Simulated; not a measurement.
## A run on KRb2ScF6

```yaml
crystal:
  lattice:
    - [6.363, 0.0, 0.0]
    - [0.0, 6.349, 0.0]
    - [-6.347304262, 0.0, 8.9929863029]
  atoms:
    - { symbol: K, position: [0.5, 0.0, 0.5] }
    - { symbol: K, position: [0.5, 0.5, 0.0] }
    - { symbol: Rb, position: [0.755, 0.979, 0.251] }
    - { symbol: Rb, position: [0.245, 0.479, 0.249] }
    - { symbol: Rb, position: [0.245, 0.021, 0.749] }
    - { symbol: Rb, position: [0.755, 0.521, 0.751] }
    - { symbol: Sc, position: [0.0, 0.0, 0.0] }
    - { symbol: Sc, position: [0.0, 0.5, 0.5] }
    - { symbol: F, position: [0.279, 0.011, 0.221] }
    - { symbol: F, position: [0.721, 0.511, 0.279] }
    - { symbol: F, position: [0.721, 0.989, 0.779] }
    - { symbol: F, position: [0.279, 0.489, 0.721] }
    - { symbol: F, position: [0.777, 0.189, 0.029] }
    - { symbol: F, position: [0.223, 0.689, 0.471] }
    - { symbol: F, position: [0.223, 0.811, 0.971] }
    - { symbol: F, position: [0.777, 0.311, 0.529] }
    - { symbol: F, position: [0.153, 0.256, 0.969] }
    - { symbol: F, position: [0.847, 0.756, 0.531] }
    - { symbol: F, position: [0.847, 0.744, 0.031] }
    - { symbol: F, position: [0.153, 0.244, 0.469] }
kpoints:
  mp_grid: { grid: [4, 3, 3] }
scf:
  max_iter: 100
hamiltonian:
  xc: pbe
  pseudopotentials: { kind: paw }
output:
  forces: true
  stress: true
  populations: true
  efg:
    quadrupole_moments_barn: { K: 0.0603, Rb: 0.1335, Sc: -0.22 }
    contact_densities: true
```

```sh
dft run input.yaml --threads 1 --pin off --max-ram 3072MiB --backend cpu --events-out ev --progress --plain --runs-dir out
```

Q: What happens when this input is run?

A: The program refused the input. The input holds no occupation method. The program says:

```
Error: YAML parse error: `scf.occupations.method` is required: fixed only where the cell keeps a band gap throughout the run, explicit beside scf.occupations.values (under evaluate: without them), else a smearing such as fermi_dirac (scf.occupations.width is optional; its entry in the input reference gives the default)
```

Against a sound input the change was `scf.occupations`: {method: fermi_dirac, width: 0.02} → not typed; `scf.max_iter`: not typed → 100.

With the sound settings the run converges and gives V_zz (10²¹ V/m²) K 0.33 (η 0.18), Rb 2.09 (η 0.90), Sc -0.12 (η 0.98), F9 1.82 (η 0.15), F13 1.79 (η 0.28), F17 1.87 (η 0.29); a site carries the number of its first atom in the input. Without spin–orbit coupling (the program notes it for Rb) the gradients can shift by some per cent, and by up to a factor of two, as the program warns.
